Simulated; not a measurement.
Relaxed sheet of ZrSeS, cell area A = 11.861 Å²:

```xyz
3
Lattice="3.7008 0.0000 0.0000 -1.8504 3.2050 0.0000 0.0000 0.0000 32.1059" Properties=species:S:1:pos:R:3 pbc="T T F"
Se    0.0000    2.1366   14.5273
Zr    1.8504    1.0683   16.1755
S     0.0000    0.0000   17.5760
```

Level of theory: DFT PBE+D3(BJ), scalar-relativistic, plane waves, PAW. Cutoff 420 eV; k points 12×12×1 on the computed 3-atom cell (Γ-centred); Gaussian smearing, width 0.02 eV; no spin polarisation. The sheet is isolated along c (Coulomb cut-off).

Under biaxial strain, atoms relaxed, stress positive in compression; ΔE is the free energy at this smearing, of which the stress is the derivative:

```csv
strain (%),σxx (N/m),σyy (N/m),ΔE (meV/cell),thickness (Å)
-2,1.887,1.887,26.78,3.116
+2,-1.603,-1.603,24.72,2.981
```

(1) Which in-plane elastic constants follow from the stresses?

(2) Do the energies agree?

(3) The unstrained thickness between the outer atoms is 3.049 Å. How does it respond?

Answers

(1) With εxx = εyy = ε the tension along x is (C11 + C12)ε. The central difference gives C11 + C12 = (1.887 − (-1.603))/0.04 = 87.2 N/m and C22 + C12 = 87.2 N/m. The layer modulus for a change of area, (C11 + C22 + 2C12)/4, is 43.6 N/m.

(2) The second difference [ΔE(−ε) + ΔE(+ε)]/(A·ε²) = (26.78 + 24.72) meV/(11.861 Å² × 0.0004) × 16.02 N/m per eV/Å² = 173.9 N/m should equal C11 + C22 + 2C12 = 174.5 N/m; they differ by 0.3 %, so the two routes agree. The stress in compression and in tension differ in size because of the third-order constants.

(3) d ln t/dε = (2.981 − 3.116)/(3.049 × 0.04) = -1.11: the sheet thins as it is stretched, as its bonds turn towards the plane.

Wall times with 3 atoms in the input, where recorded: PBE+D3(BJ) cell relaxation (2 runs), 20 to 55 s each; PBE+D3(BJ) relaxation (5 runs), 38 to 58 s each. They ran on one thread of Intel Xeon Platinum 8488C (Sapphire Rapids), where recorded. Launch command of the longest: `dft run input.yaml --threads 1 --pin off --max-ram 3072MiB --backend cpu --events-out ev --progress --plain --runs-dir out`. The times give a sense of scale, and aren't a controlled comparison. Some hosts were shared, so the times are rough. The program was a development build.
